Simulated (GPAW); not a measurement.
## CsCaH3 in GPAW: convergence with convergence criteria

CsCaH3:

```
CELL_PARAMETERS angstrom
4.62119 0.00000 0.00000
0.00000 4.62119 0.00000
0.00000 0.00000 4.62119
ATOMIC_POSITIONS crystal
Cs 0.00000 0.00000 0.00000
Ca 0.50000 0.50000 0.50000
H 0.50000 0.50000 0.00000
H 0.00000 0.50000 0.50000
H 0.50000 0.00000 0.50000
```

The cell comes from a database or a generator and needn't be the stable form of this composition.

- Program: GPAW 26.7.0
- Task: convergence study
- Functional: LDA
- Potentials or basis: the program's PAW data sets (release 1.2.1) made for this functional
- Cutoff: 600 eV
- Basis: pw
- k mesh: 6 × 6 × 6
- Occupations: fermi-dirac, width 0.05 eV
- Spin: no spin polarisation

These are the settings of the first run; the series varies convergence criteria, with any setting tied to it.

Hardware: 1 thread of Arm Neoverse V2, with other jobs on the host.

```
                        convergence criteria  energy less the tightest run, at zero smearing (meV/atom)  SCF cycles  CPU time (s)  peak memory (GiB)
density=0.001 energy=0.01 eigenstates=0.0001                                                       0.00           7            16               0.19
                                     default                                                       0.00           8            19               0.19
                  density=1e-05 energy=1e-05                                                       0.00           9            20               0.19
                 density=1e-05 forces=0.0001                                                       0.00          10            21               0.19
density=1e-06 energy=1e-06 eigenstates=1e-10                                                       0.00          11            24               0.19
```

Against the tightest run, the energy stays within 1 meV/atom from density=0.001 energy=0.01 eigenstates=0.0001 on. The tightest run that finished is the yardstick and may itself not be fully converged.
